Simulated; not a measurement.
The system is K2S.

```xyz
3
Lattice="0.0000 3.7069 3.7069 3.7069 0.0000 3.7069 3.7069 3.7069 0.0000" Properties=species:S:1:pos:R:3 pbc="T T T"
K     1.8535    1.8535    1.8535
K     5.5604    5.5604    5.5604
S     0.0000    0.0000    0.0000
```

The cell is a database's computed one.

Base run:

```yaml
Program: an electronic-structure code
Functional: PBEsol
Potentials_or_basis: built-in PAW
Cutoff: "420 eV (not typed: the program's choice for these potentials)"
k_mesh: 6 × 6 × 6
Occupations: gaussian, width 0.02 eV
Spin: no spin polarisation
```

Its results: band gap on the k mesh 2.27 eV, indirect (least direct gap 2.47 eV); pressure -0.6 GPa.

Question: The run is repeated on the same cell with these changes: functional from PBEsol to RPBE; occupations from gaussian, width 0.02 eV to gaussian, width 0.05 eV. What comes out?

Answer: Band gap on the k mesh 2.63 eV, indirect (least direct gap 2.82 eV); pressure 1.6 GPa.

Caveats: the PAW data sets come from PBE, with cores solved anew for the run's functional, which leaves a small shift of forces and pressure.

A k mesh can miss the band edges.

Wall times with 3 atoms in the input: RPBE single point, 0.75 s; PBEsol single point, 0.96 s. They ran on 2 threads of Arm Neoverse V2. This isn't a like-for-like benchmark. The hosts were shared with other jobs. The program was a development build.
